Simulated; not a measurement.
# TiBrO: energy against volume

Aim, for TiBrO: follow the energy without spin against volume, then follow energy and moments against volume.

Computed with an electronic-structure code (DFT PBE+U, scalar-relativistic, plane waves, PAW, unless a step's input says otherwise).

1 further run of the same task is left out (it didn't finish).

### Step 1. Starting point

Symmetry: Pmmn, No. 59, orthorhombic system. The conventional cell has a = 3.487 Å, b = 3.787 Å, c = 8.529 Å, α = 90.00°, β = 90.00°, γ = 90.00°. Ti (site symmetry mm2) is surrounded by 4 O at 1.95 to 2.24 Å and 2 Br at 2.54 Å. Br (site symmetry mm2) has 2 Ti at 2.54 Å as nearest neighbours. O (site symmetry mm2) is surrounded by 4 Ti at 1.95 to 2.24 Å.

Structure file:

```
CELL_PARAMETERS angstrom
3.48700 0.00000 0.00000
0.00000 3.78700 0.00000
0.00000 0.00000 8.52900
ATOMIC_POSITIONS crystal
Ti 0.00000 0.50000 0.11080
Ti 0.50000 0.00000 0.88920
Br 0.50000 0.50000 0.32800
Br 0.00000 0.00000 0.67200
O 0.50000 0.50000 0.94500
O 0.00000 0.00000 0.05500
```

The structure comes from the Crystallography Open Database; it is used as listed.

### Step 2. The base input

input.yaml

```yaml
crystal:
  lattice:
    - [3.487, 0.0, 0.0]
    - [0.0, 3.787, 0.0]
    - [0.0, 0.0, 8.529]
  atoms:
    - { symbol: Ti, position: [0.0, 0.5, 0.1108], spin: 0.76 }
    - { symbol: Ti, position: [0.5, 0.0, 0.8892], spin: 0.76 }
    - { symbol: Br, position: [0.5, 0.5, 0.328] }
    - { symbol: Br, position: [0.0, 0.0, 0.672] }
    - { symbol: O, position: [0.5, 0.5, 0.945] }
    - { symbol: O, position: [0.0, 0.0, 0.055] }
basis:
  ecutwfc: 420
kpoints:
  mp_grid: { grid: [8, 8, 4] }
hamiltonian:
  xc: pbe
  hubbard: { sites: [{ species: Ti, l: d, u_eff: 4.0 }] }
scf:
  occupations: { method: gaussian, width: 0.02 }
output:
  forces: true
  stress: true
  eigenvalues: true
  populations: true
magnetization:
  spin_polarized: true
```

Its results, from an earlier run: -1950.5453 eV/atom at zero smearing, pressure 5.79 GPa, largest force 0.427 eV/Å, gap on the mesh 2.36 eV, site moments Ti +0.69 (×2) μB, in 23 SCF cycles and 4.5 min.

### Step 3. V/V0 = 1, start: no spin polarisation

input.yaml, as its differences from that of step 2:

```diff
@@ -6,4 +6,4 @@
   atoms:
-    - { symbol: Ti, position: [0.0, 0.5, 0.1108], spin: 0.76 }
-    - { symbol: Ti, position: [0.5, 0.0, 0.8892], spin: 0.76 }
+    - { symbol: Ti, position: [0.0, 0.5, 0.1108] }
+    - { symbol: Ti, position: [0.5, 0.0, 0.8892] }
     - { symbol: Br, position: [0.5, 0.5, 0.328] }
@@ -25,4 +25,5 @@
   eigenvalues: true
-  populations: true
-magnetization:
-  spin_polarized: true
+  write_density: true
+  write_potential: true
+  elf: true
+  volumetric_format: npy
```

Started as:

```
dft run input.yaml --threads 1 --pin off --max-ram 2560MiB --backend cpu --events-out ev --progress --plain --runs-dir out
```

Standard output (excerpt; [...] marks lines left out):

```text
Warning: RAYON_NUM_THREADS=1 ignored (pool sized by the plan → 1); use --threads N
Ti: projections on atomic orbitals take those of the free atom [Ne] 3s2 3p6 3d2 4s2, of charge +0.00 (hamiltonian.pseudopotentials.projection_atoms); the dataset's partial waves leave at most 4.1e-7 of an orbital's norm unspanned inside its sphere
Br: projections on atomic orbitals take those of the free atom [Ar 3d10] 4s2 4p5, of charge +0.00 (hamiltonian.pseudopotentials.projection_atoms); the dataset's partial waves leave at most 2.8e-6 of an orbital's norm unspanned inside its sphere
[...]
Free energy (F): -11701.186393 eV
[...]
E sigma→0 (E₀):  -11701.185889 eV
Entropy (-TS):   -0.001007 eV (-0.168 meV/atom)
Fermi energy:    7.894586 eV
[...]
--- Forces (eV/Å), atoms counted from 1 ---
  atom   1  Ti     0.00000000     0.00000000     0.34033043
  atom   2  Ti     0.00000000     0.00000000    -0.34033043
  atom   3  Br     0.00000000     0.00000000     0.29663352
  atom   4  Br     0.00000000     0.00000000    -0.29663352
  atom   5  O      0.00000000     0.00000000     0.00140816
  atom   6  O      0.00000000     0.00000000    -0.00140816
[...]
--- Stress (GPa, compression-positive) ---
       -0.702427       0.000000       0.000000
        0.000000       5.289365       0.000000
        0.000000       0.000000       4.913607
  P = ⅓ Tr σ = 3.1668 GPa (31.668 kbar)
--- Band table (eV; the first three rows and the last of 75) ---
[...]
Occupation matrices written to <dir>
```

Wall time 27 s (1 thread of Arm Neoverse V2, shared host); peak memory 0.66 GiB.

Density in a lattice plane of the grid's cell (edges 3.49 and 8.53 Å, at 0.000 of the third edge), which holds Ti and Br and O.

Ten even steps from '0' (0.01 e/Å³) to '9' (9.96 e/Å³):
```
0000353000
0002797200
0001585100
0000111000
1100000001
0010000010
0010000010
1100000001
0000000000
0000000000
0000000000
0000000000
0000000000
0000000000
0000000000
0000000000
0000000000
4200000002
7410000014
3200000002
```
Columns run along the first of these edges and rows up along the second, over one cell in 10 and 20 even steps from the bottom left corner. Atoms in the plane (fractional): Ti at (0.50, 0.89), Br at (0.00, 0.67), O at (0.00, 0.06).

ELF in the same plane.

Values, 12 rows by 6 columns:
```
0.25 0.11 0.67 0.19 0.67 0.11
0.51 0.24 0.38 0.65 0.38 0.24
0.66 0.87 0.46 0.24 0.46 0.87
0.01 0.61 0.72 0.10 0.72 0.61
0.88 0.88 0.54 0.03 0.54 0.88
0.61 0.38 0.04 0.01 0.04 0.38
0.01 0.01 0.01 0.03 0.01 0.01
0.00 0.01 0.03 0.05 0.03 0.01
0.04 0.02 0.02 0.03 0.02 0.02
0.71 0.47 0.04 0.01 0.04 0.47
0.51 0.80 0.28 0.06 0.28 0.80
0.78 0.81 0.09 0.53 0.09 0.81
```
Columns run along the first of these edges and rows up along the second, over one cell in 6 and 12 even steps from the bottom left corner. Atoms in the plane (fractional): Ti at (0.50, 0.89), Br at (0.00, 0.67), O at (0.00, 0.06).

Both are smooth fields of the valence electrons: close to the nuclei they are not physical.

Outside the cores ELF peaks at 0.91 beside Br, off the lines to its neighbours, 0.9 Å from Br; 0.88 in the shell around Br, 0.9 Å from Br; 0.84 in the shell around O, 0.6 Å from O.

This run gives -1950.1976 eV/atom at zero smearing, pressure 3.17 GPa, largest force 0.340 eV/Å and no gap on the mesh. The log warns that the count of filled bands differs between k-points.

### Step 4. V/V0 = 1.04, start: no spin polarisation

input.yaml, as its differences from that of step 3:

```diff
@@ -2,5 +2,5 @@
   lattice:
-    - [3.487, 0.0, 0.0]
-    - [0.0, 3.787, 0.0]
-    - [0.0, 0.0, 8.529]
+    - [3.5328868411, 0.0, 0.0]
+    - [0.0, 3.8368346623, 0.0]
+    - [0.0, 0.0, 8.6412365552]
   atoms:
@@ -25,5 +25 @@
   eigenvalues: true
-  write_density: true
-  write_potential: true
-  elf: true
-  volumetric_format: npy
```

Started as:

```
dft run input.yaml --threads 1 --pin off --max-ram 2560MiB --backend cpu --events-out ev --progress --plain --runs-dir out
```

Standard output:

```text
Warning: RAYON_NUM_THREADS=1 ignored (pool sized by the plan → 1); use --threads N
Ti: projections on atomic orbitals take those of the free atom [Ne] 3s2 3p6 3d2 4s2, of charge +0.00 (hamiltonian.pseudopotentials.projection_atoms); the dataset's partial waves leave at most 4.1e-7 of an orbital's norm unspanned inside its sphere
Br: projections on atomic orbitals take those of the free atom [Ar 3d10] 4s2 4p5, of charge +0.00 (hamiltonian.pseudopotentials.projection_atoms); the dataset's partial waves leave at most 2.8e-6 of an orbital's norm unspanned inside its sphere
O: projections on atomic orbitals take those of the free atom [He] 2s2 2p4, of charge +0.00 (hamiltonian.pseudopotentials.projection_atoms); the dataset's partial waves leave at most 1.9e-8 of an orbital's norm unspanned inside its sphere
Engine: dft, aarch64-unknown-linux-gnu
Pseudopotentials: kind: paw
Pseudopotential: Ti, paw, valence charge 12, recommended cutoff 420 eV (normal), Ti.paw
Pseudopotential: Br, paw, valence charge 7, recommended cutoff 420 eV (normal), Br.paw
Pseudopotential: O, paw, valence charge 6, recommended cutoff 420 eV (normal), O.paw
Functional definition: PBE
  parameter kappa = 0.804
  parameter beta = 0.06672455060314922
  exchange = pbe_x(kappa = kappa, mu = beta*pi^2/3)
  correlation = pbe_c(beta = beta)
Crystal: 6 atoms, lattice volume = 117.133 Å³
Basis set: ecut = 420 eV, 2307 PW (Γ), exchange–correlation on 48×54×120 points (8 copies of the dense FFT grid, shifted against one another)
Bands: 31, of which v1, the nominal top of the filled ones, is band 25 counted from 1 (24 counted from 0)
Symmetry: 8 space group operations
Space group: Pmmn (ITA 59), of the structure as read, at distance tolerance 4.9e-5 Å
k-points: 75 of 256
Non-local potential: Ti, projectors of the file, l = 0: 3, l = 1: 2, l = 2: 3, l = 3: 1
Non-local potential: Br, projectors of the file, l = 0: 2, l = 1: 2, l = 2: 2
Non-local potential: O, projectors of the file, l = 0: 2, l = 1: 2, l = 2: 1
PAW form: soft (Blöchl's): semilocal exchange-correlation on the pseudo side does not see the compensation charge
PAW one-centre angular grid: Ti, 590 points (default); XC on 64 Gauss nodes
PAW one-centre angular grid: Br, 110 points (default); XC on 64 Gauss nodes
PAW one-centre angular grid: O, 110 points (default); XC on 64 Gauss nodes
Initial density: superposition of atomic densities (chi_scale 0.1, normalization cell, long waves of neutral atoms under a Hubbard term (reshape's long-wave potential 0.33 eV rms, cloud 2.80 Å wide))
Initial wavefunctions: pseudopotential atomic-orbital guess
Functional: x = pbe(κ = 0.804, μ = 0.2195149727645171), c = pbe(β = 0.06672455060314922)
SCF iter   1: F=—  HF=-11702.296546 eV  |F-HF|=—  |Δ(HF+E_count)|=         —  Δρ=6.47e-2  dr2=1.66e1  ethr=3.10e-3  ⟨swp⟩=7.1  Hψ=10641  notcnv=0
preconditioner: auto → LDOS  [metal: Δε(μ)=0.003 eV  Ē_g=6.099 eV  σ=0.020 eV  W_gap=0.09  n_scr=26 (ndim 8)  ℏωp=18.8 eV  f_vac=0.045  D(μ)=8.45/eV (n_scr^D=84)  β→1.0]
SCF iter   2: F=—  HF=-11700.671477 eV  |F-HF|=—  |Δ(HF+E_count)|=    1.63e0  Δρ=4.22e-2  dr2=1.39e0  ethr=3.10e-3  ⟨swp⟩=3.5  Hψ=5265  notcnv=0  defer=83
SCF iter   3: F=—  HF=-11701.028821 eV  |F-HF|=—  |Δ(HF+E_count)|=   3.57e-1  Δρ=3.29e-2  dr2=5.01e-1  ethr=2.78e-3  ⟨swp⟩=3.0  Hψ=4880  notcnv=0  defer=80
SCF iter   4: F=—  HF=-11701.040726 eV  |F-HF|=—  |Δ(HF+E_count)|=   1.19e-2  Δρ=2.35e-2  dr2=2.35e-1  ethr=1.00e-3  ⟨swp⟩=2.1  Hψ=3935  notcnv=0  defer=86
SCF iter   5: F=—  HF=-11701.111928 eV  |F-HF|=—  |Δ(HF+E_count)|=   7.12e-2  Δρ=1.65e-2  dr2=9.64e-2  ethr=4.71e-4  ⟨swp⟩=2.1  Hψ=3721  notcnv=0  defer=87
SCF iter   6: F=—  HF=-11701.190751 eV  |F-HF|=—  |Δ(HF+E_count)|=   7.88e-2  Δρ=7.20e-3  dr2=2.43e-2  ethr=1.93e-4  ⟨swp⟩=2.9  Hψ=4196  notcnv=0  defer=87
SCF iter   7: F=—  HF=-11701.213744 eV  |F-HF|=—  |Δ(HF+E_count)|=   2.30e-2  Δρ=3.11e-3  dr2=3.15e-3  ethr=4.86e-5  ⟨swp⟩=2.1  Hψ=3663  notcnv=0  defer=87
SCF iter   8: F=—  HF=-11701.219731 eV  |F-HF|=—  |Δ(HF+E_count)|=   5.99e-3  Δρ=1.60e-3  dr2=1.01e-3  ethr=6.31e-6  ⟨swp⟩=2.0  Hψ=4267  notcnv=0  defer=87
SCF iter   9: F=—  HF=-11701.220924 eV  |F-HF|=—  |Δ(HF+E_count)|=   1.19e-3  Δρ=8.55e-4  dr2=2.91e-4  ethr=2.01e-6  ⟨swp⟩=2.4  Hψ=3636  notcnv=0  defer=87
SCF iter  10: F=—  HF=-11701.221267 eV  |F-HF|=—  |Δ(HF+E_count)|=   3.43e-4  Δρ=4.25e-4  dr2=8.06e-5  ethr=5.82e-7  ⟨swp⟩=2.2  Hψ=3439  notcnv=0  defer=87
SCF iter  11: F=—  HF=-11701.221323 eV  |F-HF|=—  |Δ(HF+E_count)|=   5.57e-5  Δρ=2.37e-4  dr2=2.70e-5  ethr=1.61e-7  ⟨swp⟩=2.6  Hψ=3769  notcnv=0  defer=87
SCF iter  12: F=—  HF=-11701.221327 eV  |F-HF|=—  |Δ(HF+E_count)|=   4.63e-6  Δρ=1.27e-4  dr2=6.49e-6  ethr=5.40e-8  ⟨swp⟩=2.3  Hψ=3674  notcnv=0  defer=87
SCF iter  13: F=—  HF=-11701.221336 eV  |F-HF|=—  |Δ(HF+E_count)|=   8.23e-6  Δρ=5.74e-5  dr2=1.07e-6  ethr=1.30e-8  ⟨swp⟩=2.4  Hψ=3685  notcnv=0  defer=87
SCF iter  14: F=—  HF=-11701.221338 eV  |F-HF|=—  |Δ(HF+E_count)|=   2.63e-6  Δρ=2.29e-5  dr2=3.00e-7  ethr=2.13e-9  ⟨swp⟩=2.4  Hψ=4180  notcnv=0  defer=87
SCF iter  15: F=—  HF=-11701.221338 eV  |F-HF|=—  |Δ(HF+E_count)|=   1.96e-7  Δρ=1.30e-5  dr2=1.07e-7  ethr=2.00e-10  ⟨swp⟩=12.2  Hψ=11291  notcnv=0
SCF iter  16: F=-11701.221339 eV  HF=-11701.221339 eV  |F-HF|=2.50e-9  |Δ(HF+E_count)|=   6.47e-8  Δρ=7.36e-6  dr2=4.87e-8  ethr=2.00e-10  ⟨swp⟩=4.0  Hψ=7188  notcnv=0
SCF 1 converged in 16 iterations: F = -11701.221339 eV  dr2 = 4.87e-8
SCF converged after 16 iterations
Free energy (F): -11701.221339 eV
Harris-Foulkes:  -11701.221339 eV  (|F-HF|=2.50e-9)
Internal energy: -11701.220079 eV  (E = F + TS)
E sigma→0 (E₀):  -11701.220709 eV
Entropy (-TS):   -0.001260 eV (-0.210 meV/atom)
Fermi energy:    7.322521 eV
--- Per-component energies (eV) ---
  E_band       = -544.121908
  E_kinetic    = 1156.973435
  E_local      = -5800.048999  (includes V_loc(G=0)·N_el)
  E_nonlocal   = 249.647673
  E_hartree    = 2458.112750
  E_xc         = -871.145576
  E_vxc        = -638.743987  (∫ρ·V_xc dr)
  E_hubbard    = 6.157336  (on-site DFT+U / exact-exchange correction)
  E_vhub       = 2.920811  (the Hubbard potential's part of the band-sum identity)
  E_paw        = -6901.770474  (= ΣΔE_a)
  E_vpaw       = -431.098414  (= ΣTr[D̂ρ^β])
  E_aug_tail   = 0.005222  (compensation charges beyond the density's cutoff)
  E_ewald      = -1999.151446
  E_smearing   = -0.001260  (= −TS)
  E_closure    = 0.000000  (closes the sum)
  Σ components = -11701.221339   (vs F -11701.221339, Δ=0.00e0)
--- Forces (eV/Å), atoms counted from 1 ---
  atom   1  Ti     0.00000000     0.00000000     0.19296182
  atom   2  Ti    -0.00000000     0.00000000    -0.19296182
  atom   3  Br     0.00000000     0.00000000    -0.03294465
  atom   4  Br    -0.00000000     0.00000000     0.03294465
  atom   5  O      0.00000000     0.00000000     0.05451439
  atom   6  O     -0.00000000     0.00000000    -0.05451439
  max |Σ_I F_I| component: 6.94e-18 eV/Å
--- Stress (GPa, compression-positive) ---
       -3.649137       0.000000       0.000000
        0.000000       0.498359       0.000000
        0.000000       0.000000       1.491816
  P = ⅓ Tr σ = -0.5530 GPa (-5.530 kbar)
--- Band table (eV; the first three rows and the last of 75) ---
  k-point 0: bands = ["-51.7412", "-51.7166", "-28.3991", "-28.3198", "-27.8915", "-27.8283", "-27.6504", "-27.5470", "-12.6864", "-11.8370", "-8.4929", "-8.3381", "1.0414", "1.1396", "1.5899", "1.6658", "2.7404", "3.2627", "3.3107", "4.2372", "4.3338", "4.4865", "4.7556", "4.7563", "6.7496", "6.9445", "8.0407", "8.8872", "9.5205", "9.5900", "9.5904"]
  k-point 1: bands = ["-51.7412", "-51.7166", "-28.3991", "-28.3198", "-27.8915", "-27.8283", "-27.6504", "-27.5470", "-12.6864", "-11.8370", "-8.5124", "-8.3179", "1.0342", "1.0416", "1.6661", "1.6686", "2.9432", "3.2627", "3.3019", "3.9990", "4.3947", "4.4810", "4.6997", "4.7626", "6.7574", "6.9460", "8.0408", "8.8871", "9.4821", "9.4870", "9.6226"]
  k-point 2: bands = ["-51.7412", "-51.7166", "-28.3990", "-28.3198", "-27.8915", "-27.8283", "-27.6504", "-27.5470", "-12.6864", "-11.8370", "-8.5284", "-8.3011", "0.9560", "1.0416", "1.6661", "1.7177", "3.2629", "3.2933", "3.3740", "3.5383", "4.4757", "4.5005", "4.5985", "4.7688", "6.7660", "6.9457", "8.0408", "8.8871", "9.4613", "9.4648", "9.6433"]
  k-point 74: bands = ["-51.7219", "-51.7219", "-28.4319", "-28.4319", "-27.9088", "-27.9088", "-27.5802", "-27.5802", "-11.7242", "-11.7242", "-7.9062", "-7.9062", "0.1485", "0.1485", "1.9692", "1.9692", "2.3187", "2.3187", "2.3671", "2.3671", "3.4866", "3.4866", "3.9116", "3.9116", "7.5727", "7.5727", "8.7783", "8.7783", "9.2211", "9.2211", "9.9957"]
Occupation matrices written to <dir>
```

Run time: 25 s. Hardware: 1 thread of Arm Neoverse V2, shared host; peak memory 0.68 GiB.

Result: -1950.2035 eV/atom at zero smearing, pressure -0.55 GPa, largest force 0.193 eV/Å and no gap on the mesh. The log warns that the count of filled bands differs between k-points.

### Step 5. V/V0 = 1.1, start: no spin polarisation

input.yaml, as its differences from that of step 4:

```diff
@@ -2,5 +2,5 @@
   lattice:
-    - [3.5328868411, 0.0, 0.0]
-    - [0.0, 3.8368346623, 0.0]
-    - [0.0, 0.0, 8.6412365552]
+    - [3.5995607626, 0.0, 0.0]
+    - [0.0, 3.9092447972, 0.0]
+    - [0.0, 0.0, 8.8043171047]
   atoms:
```

Started as:

```
dft run input.yaml --threads 1 --pin off --max-ram 2560MiB --backend cpu --events-out ev --progress --plain --runs-dir out
```

Standard output (excerpt; [...] marks lines left out):

```text
Warning: RAYON_NUM_THREADS=1 ignored (pool sized by the plan → 1); use --threads N
Ti: projections on atomic orbitals take those of the free atom [Ne] 3s2 3p6 3d2 4s2, of charge +0.00 (hamiltonian.pseudopotentials.projection_atoms); the dataset's partial waves leave at most 4.1e-7 of an orbital's norm unspanned inside its sphere
[...]
  atom   3  Br     0.00000000     0.00000000    -0.44489959
  atom   4  Br    -0.00000000     0.00000000     0.44489959
  atom   5  O      0.00000000     0.00000000     0.12644780
  atom   6  O     -0.00000000     0.00000000    -0.12644780
[...]
--- Stress (GPa, compression-positive) ---
       -7.023104       0.000000       0.000000
        0.000000      -5.119163       0.000000
        0.000000       0.000000      -2.515756
  P = ⅓ Tr σ = -4.8860 GPa (-48.860 kbar)
--- Band table (eV; the first three rows and the last of 75) ---
[...]
Occupation matrices written to <dir>
```

Run time: 26 s. Hardware: 1 thread of Arm Neoverse V2, shared host; peak memory 0.68 GiB.

Read-out: -1950.1835 eV/atom at zero smearing, pressure -4.89 GPa, largest force 0.445 eV/Å and no gap on the mesh. The log warns that the count of filled bands differs between k-points.

### Step 6. V/V0 = 1.18, start: no spin polarisation

input.yaml, as its differences from that of step 5:

```diff
@@ -2,5 +2,5 @@
   lattice:
-    - [3.5995607626, 0.0, 0.0]
-    - [0.0, 3.9092447972, 0.0]
-    - [0.0, 0.0, 8.8043171047]
+    - [3.6847889349, 0.0, 0.0]
+    - [0.0, 4.0018054765, 0.0]
+    - [0.0, 0.0, 9.0127802771]
   atoms:
```

Started as:

```
dft run input.yaml --threads 1 --pin off --max-ram 2560MiB --backend cpu --events-out ev --progress --plain --runs-dir out
```

Standard output (excerpt; [...] marks lines left out):

```text
Warning: RAYON_NUM_THREADS=1 ignored (pool sized by the plan → 1); use --threads N
Ti: projections on atomic orbitals take those of the free atom [Ne] 3s2 3p6 3d2 4s2, of charge +0.00 (hamiltonian.pseudopotentials.projection_atoms); the dataset's partial waves leave at most 4.1e-7 of an orbital's norm unspanned inside its sphere
[...]
  atom   3  Br     0.00000000     0.00000000    -0.87175450
  atom   4  Br     0.00000000     0.00000000     0.87175450
  atom   5  O      0.00000000     0.00000000     0.20672702
  atom   6  O      0.00000000     0.00000000    -0.20672702
[...]
--- Stress (GPa, compression-positive) ---
      -10.094946       0.000000       0.000000
        0.000000     -10.415152       0.000000
        0.000000       0.000000      -6.293607
  P = ⅓ Tr σ = -8.9346 GPa (-89.346 kbar)
--- Band table (eV; the first three rows and the last of 75) ---
[...]
Occupation matrices written to <dir>
```

Wall time 31 s (1 thread of Arm Neoverse V2, shared host); peak memory 0.71 GiB.

This run gives -1950.1175 eV/atom at zero smearing, pressure -8.93 GPa, largest force 0.872 eV/Å and no gap on the mesh. The log warns that the count of filled bands differs between k-points.

### Step 7. What the volume changes

The cell is scaled evenly at fixed fractional positions; V0 is the volume of the base cell. Start: no spin polarisation.

| V/V0 | energy above the lowest (meV/atom) | pressure (GPa) |
| --- | --- | --- |
| 1.00 | 5.80 | 3.2 |
| 1.04 | 0.00 | -0.6 |
| 1.10 | 19.9 | -4.9 |
| 1.18 | 86.0 | -8.9 |

(Continued in part 2 of 3.)
